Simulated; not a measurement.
# TaS2 (P-3m1): settings compared, part 2 of 2

The steps go on from the part before.

**10. Optical spectrum, Slater exchange only, collinear spin, program default start (volume scaled by 0.8)**

input.yaml

```yaml
crystal:
  lattice: { a: 3.10986452, b: 3.10986452, c: 5.43994211, alpha: 90.0, beta: 90.0, gamma: 120.0 }
  space_group: 164
  setting: { hermann_mauguin: P-3m1 }
  reduce_to_primitive: true
  atoms:
    - { symbol: Ta, position: [0.0, 0.0, 0.0] }
    - { symbol: S, position: [0.6666666667, 0.3333333333, 0.75] }
kpoints:
  mp_grid: { kspacing: 0.25 }
scf:
  occupations: { method: fermi_dirac, width: 0.05 }
hamiltonian:
  xc: { exchange: slater, correlation: none }
  pseudopotentials: { kind: all_electron, lapw: { basis_error: 0.001 } }
magnetization:
  spin_polarized: true
  initial_magnetization: 1.0
  spin_locking: { lock_magnetization: hard }
output:
  eigenvalues: true
  optics:
    e_range: [0, 20]
    de: 0.1
    sigma: 0.1
    nscf_kmesh: { grid: [9, 9, 5] }
```

Potentials or basis: all-electron LAPW, scalar-relativistic.

Started as:

```console
> dft run input.yaml --threads 2 --pin off --max-ram 6144MiB --backend cpu --events-out ev --progress --plain --runs-dir out
```

Output:

```text
Warning: RAYON_NUM_THREADS=2 ignored (pool sized by the plan → 2); use --threads N
crystal.space_group: 164 is read as P-3m1: the typed cell holds Ta1S2 (Ta 1a, S 2d). Least distances (Å): Ta–Ta 3.110, Ta–S 2.252, S–S 3.110
crystal.space_group generates its sites in this order, which a site index counts, at these fractional coordinates of the primitive cell where crystal.reduce_to_primitive is true, and else of the cell that is read (crystal.supercell repeats the list replica by replica, and crystal.defects acts on that): 0: Ta [0.000000, 0.000000, 0.000000]; 1: S [0.666667, 0.333333, 0.750000]; 2: S [0.333333, 0.666667, 0.250000];
LAPW: plane waves up to 9.529 Å⁻¹, error target 1.0e-3 eV per atom; small_component_spin mean_spin; S in spheres of 0.966 Å, 14 of its electrons in bands, Dirac shells []; Ta in spheres of 1.287 Å, 43 of its electrons in bands, Dirac shells [] (how accurate: hamiltonian.pseudopotentials.lapw.basis_error, Limitations)
Engine: dft, x86_64-unknown-linux-gnu
[... 64 lines left out ...]
  Basis errors (estimates in eV, not in F): energy 4.7e-4 per atom: plane waves 4.1e-4 (2.4e-4 summed), levels above the bands 9.6e-81, relativity 1.0e-8, radial functions 5.7e-5, core shells 3.8e-7; eigenvalues (radial functions only) 2.1e-6; not estimated: angular momenta, meshes, grids; target (lapw.basis_error) 1.0e-3; muffin-tin radii S 0.966 Å, Ta 1.287 Å
--- Band table (eV; the first three rows and the last of 116) ---
  k-point 0 ↑: bands = ["-374.9035", "-374.9035", "-374.8685", "-197.0132", "-197.0132", "-196.9818", "-196.9785", "-196.9785", "-185.5098", "-185.5098", "-131.1717", "-131.1717", "-131.1706", "-131.1706", "-131.1706", "-131.1706", "-48.9763", "-15.9861", "-15.6338", "-15.6338", "-0.5056", "-0.4338", "-0.4338", "-0.4138", "-0.4127", "-0.3876", "-0.3876", "2.1861", "5.4697", "10.2063", "13.6469", "13.6469", "17.5369", "18.4178", "18.4178", "18.5381", "18.5381", "18.6460", "23.8221", "23.8221", "24.1044", "26.4885", "27.8146", "27.8146"]
  k-point 1 ↑: bands = ["-374.9035", "-374.9035", "-374.8685", "-197.0132", "-197.0132", "-196.9818", "-196.9785", "-196.9785", "-185.5098", "-185.5098", "-131.1717", "-131.1717", "-131.1706", "-131.1706", "-131.1706", "-131.1706", "-48.9763", "-15.9865", "-15.6338", "-15.6338", "-0.5058", "-0.4338", "-0.4338", "-0.4139", "-0.4127", "-0.3876", "-0.3876", "2.3069", "5.1402", "10.7284", "13.6581", "13.6581", "16.2662", "18.3376", "18.3376", "18.5229", "18.5229", "19.6886", "24.0412", "24.0671", "24.0671", "26.9661", "27.9984", "27.9984"]
  k-point 2 ↑: bands = ["-374.9035", "-374.9035", "-374.8685", "-197.0132", "-197.0132", "-196.9818", "-196.9785", "-196.9785", "-185.5098", "-185.5098", "-131.1717", "-131.1717", "-131.1706", "-131.1706", "-131.1706", "-131.1706", "-48.9763", "-15.9871", "-15.6338", "-15.6338", "-0.5061", "-0.4338", "-0.4338", "-0.4139", "-0.4127", "-0.3876", "-0.3876", "2.5532", "4.6118", "11.7641", "13.6765", "13.6765", "14.7871", "18.2232", "18.2232", "18.4887", "18.4887", "20.5442", "24.0573", "24.5136", "24.5136", "27.5672", "28.2418", "28.2418"]
  k-point 57 ↓: bands = ["-374.8859", "-374.8859", "-374.8513", "-196.9897", "-196.9897", "-196.9580", "-196.9580", "-196.9548", "-185.4654", "-185.4654", "-131.1230", "-131.1230", "-131.1230", "-131.1230", "-131.1089", "-131.1089", "-48.7017", "-15.9346", "-15.7903", "-15.4487", "-0.4030", "-0.3861", "-0.3859", "-0.3751", "-0.3386", "-0.3340", "-0.3124", "5.4013", "5.7913", "12.0315", "12.2985", "13.2790", "14.5551", "15.2172", "15.3807", "20.1845", "20.4540", "21.7130", "24.2532", "25.5457", "26.5527", "28.4636", "29.0865", "29.7732"]
```

optics.tsv:

```text
[... 239 lines left out ...]
20.000000	4.069254e-1	4.069254e-1	4.494615e-1	-1.503427e-17	3.180326e-18	1.807004e-18	-6.298151e-1	-6.298151e-1	-6.258056e-1	1.688332e-16	-3.331721e-18	1.427646e-17	4.069254e-1	4.069254e-1	4.494615e-1	-1.503427e-17	3.180326e-18	1.807004e-18	-6.904586e-1	-6.904586e-1	-6.504763e-1	1.725076e-16	-2.872425e-18	1.317415e-17	6.335231e-1	6.335231e-1	7.189830e-1
```

It took 1.9 min on 2 threads of Intel Xeon 6975P-C (Granite Rapids), shared host; peak memory 1.1 GiB.

Results:

```
Free energy     : -445707.6232 eV
Absolute moment : 1.00 μB per cell
Site moments    : Ta +0.43; S +0.12 μB
```

Dielectric function (mean over the directions given):
```csv
energy (eV),real part,imaginary part
0.30,49.13,10.84
1.30,21.59,29.41
2.30,-3.50,10.28
3.40,4.36,3.39
4.40,7.20,3.76
5.40,9.35,7.44
6.50,5.30,8.99
7.50,4.11,11.67
8.50,0.55,9.27
9.60,-1.12,6.81
10.60,-2.71,4.39
11.70,-2.86,3.60
12.70,-1.62,3.04
13.70,-1.75,2.03
14.80,-1.32,2.04
15.80,-1.56,2.44
16.80,-1.55,1.52
17.90,-1.10,1.14
18.90,-0.89,0.66
20.00,-0.63,0.42
```

Caveat: local fields are left out; independent-particle spectra lack excitons; the total moment is fixed, so each spin has its own Fermi level.

**11. For comparison**

An earlier run on the cell as given: functional PBE; potentials or basis all-electron LAPW, scalar-relativistic; cutoff 282 eV (chosen from the basis error); basis error allowed 0.001 eV/atom; k mesh 9 × 9 × 5; occupations fermi-dirac, width 0.05 eV; no spin polarisation.

* Pressure: 9.1 GPa
* Largest force: 1.229 eV/Å
* Band gap on the k mesh: none (metal or under the smearing width)
* Loewdin charges: Ta +0.56; S -0.18 e

**12. Summary**

```csv
task,level,potentials or basis,spin,U,fixed moment (μB),cell,k mesh,cutoff (eV),start of the occupations,double counting,hubbard projectors,optics k mesh,broadening,other keys,pressure (GPa),largest force (eV/Å)
band structure,r2SCAN+D3(BJ)+U,"all-electron LAPW, point nuclei",off,Ta d U = 3 eV,-,atoms moved at random,9 × 9 × 5,320,auto,fll,ortho-atomic,-,-,basis.ecutwfc = 320,15.3,3.97
optical spectrum,Slater exchange only,"all-electron LAPW, scalar-relativistic","collinear, program default start",-,1.0,volume scaled by 0.8,-,346,-,-,-,9 × 9 × 5,0.1 eV,-,-,-
single point,PBE,"all-electron LAPW, scalar-relativistic",off,-,-,as given,9 × 9 × 5,282,-,-,-,-,-,-,9.1,1.23
```

Alike in all rows: smearing fermi-dirac 0.05 eV; basis error allowed 0.001 eV/atom.

Caveats: U is the effective U less J, on atomic orbitals that reach past the spheres (some runs); spin-orbit coupling is left out, which moves the levels of the heavy elements (some runs); U without spin polarisation on a metal has little footing (some runs); pairwise dispersion overbinds metals, which lowers pressure and volume (some runs); the dispersion damping was fitted for another functional or another form of the correction (some runs); local fields are left out (some runs); independent-particle spectra lack excitons (some runs).

Compare energies only between runs with the same functional and basis.
